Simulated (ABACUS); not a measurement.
Crystal: I.

```
CELL_PARAMETERS angstrom
0.00000 2.36560 3.90984
2.19225 0.00000 3.90984
2.19225 2.36560 0.00000
ATOMIC_POSITIONS crystal
I 0.00000 0.00000 0.00000
```

* Program: ABACUS 3.10.1
* Task: relaxation of cell and atoms
* Functional: RPBE
* Potentials or basis: PseudoDojo NC SR 0.4.1 PBE standard
* Cutoff: 1361 eV
* Density cutoff: 5442 eV
* Basis: DZP LCAO (the cutoffs set its grid)
* k mesh: 6 × 6 × 6
* Occupations: fermi-dirac, width 0.05 eV
* Spin: no spin polarisation

At the start: pressure 2.8 GPa; volume 40.55 Å³/atom.

Q: How do energy, volume and symmetry change on relaxing?

A: Over 14 steps the energy falls by 84.3 meV/atom and the volume is 56.63 Å³/atom (+39.6 %); space group Fmmm (No. 69, to 0.05 Å).

The path:
```csv
step,energy change (eV),largest force (eV/Å),pressure (GPa),volume (Å³)
1,0.0000,0.0000,2.83,40.55
2,-0.0354,0.0000,0.12,45.07
3,-0.0354,0.0000,0.20,44.87
4,-0.0455,0.0000,0.17,45.89
5,-0.0669,0.0000,0.14,48.95
6,-0.0832,0.0000,0.18,54.94
7,-0.0833,0.0000,0.19,55.63
8,-0.0822,0.0000,-0.37,57.93
9,-0.0838,0.0000,-0.02,56.44
10,-0.0840,0.0000,-0.02,56.52
11,-0.0843,0.0000,-0.02,56.77
12,-0.0843,0.0000,0.04,56.55
13,-0.0843,0.0000,0.02,56.64
14,-0.0843,0.0000,0.00,56.63
```

Final structure:
```cif
data_structure
_symmetry_space_group_name_H-M 'P 1'
_symmetry_Int_Tables_number 1
_cell_length_a 5.6723
_cell_length_b 5.6118
_cell_length_c 3.3260
_cell_angle_alpha 73.856
_cell_angle_beta 71.865
_cell_angle_gamma 34.280
_cell_volume 56.63
loop_
_atom_site_label
_atom_site_type_symbol
_atom_site_fract_x
_atom_site_fract_y
_atom_site_fract_z
_atom_site_occupancy
I1 I 0.00000 0.00000 0.00000 1
```

Caveat: the atomic orbitals were generated for these runs and aren't a published set; the volume moved by over 15 %; the potentials were made for another functional, which shifts forces and pressure; the basis of atomic orbitals isn't converged, which shifts pressures, moduli and gaps.

Timing: the RPBE cell relaxation behind this took 22 s on 4 MPI ranks of Intel Xeon Platinum 8375C (Ice Lake). Command: `OMP_NUM_THREADS=1 mpirun -np 4 abacus > log`. The host was shared with other jobs.
